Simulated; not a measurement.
Crystal: InP.

```
In P
1.0
     4.16811    0.00000    0.00000
    -2.08406    3.60969    0.00000
     0.00000    0.00000    6.83999
In P
2 2
Direct
  0.33333 0.66667 0.00020
  0.66667 0.33333 0.50020
  0.33333 0.66667 0.37480
  0.66667 0.33333 0.87480
```

Measurements of this composition are mostly on another form, of space group No. 216.

Base run:

- Program: an electronic-structure code
- Functional: PBEsol
- Potentials or basis: built-in PAW
- Cutoff: 420 eV (not typed: the program's choice for these potentials)
- k mesh: 7 × 7 × 4
- Occupations: fermi-dirac, width 0.05 eV
- Spin: no spin polarisation

Its results: band gap on the k mesh 0.56 eV, direct; pressure -0.9 GPa.

Question: The run is repeated on the same cell with these changes: functional from PBEsol to PBE; k mesh from 7 × 7 × 4 to 3 × 3 × 2. What comes out?

Answer: Band gap on the k mesh 0.64 eV, direct; pressure 2.1 GPa.

Several settings changed at once, so the effect can't be laid on one alone.

Caveats: some runs use coarse meshes; spin-orbit coupling is left out, which moves the levels of the heavy elements; the PAW data sets come from PBE, with cores solved anew for the run's functional, which leaves a small shift of forces and pressure (some runs); odd divisions of the mesh miss points on the zone boundary, where band edges often lie, so the gap on the mesh can be too wide (some runs).

Wall-clock times with 4 atoms in the input: PBE single point, 0.76 s; PBEsol band structure, 9.6 s. They ran on 2 threads of Arm Neoverse V2. Launch command: `dft run input.yaml --threads 2 --pin off --max-ram 5120MiB --backend cpu --events-out ev --progress --plain --runs-dir out`. The times give a sense of scale, and aren't a controlled comparison. The hosts were shared with other jobs. The program was a development build.
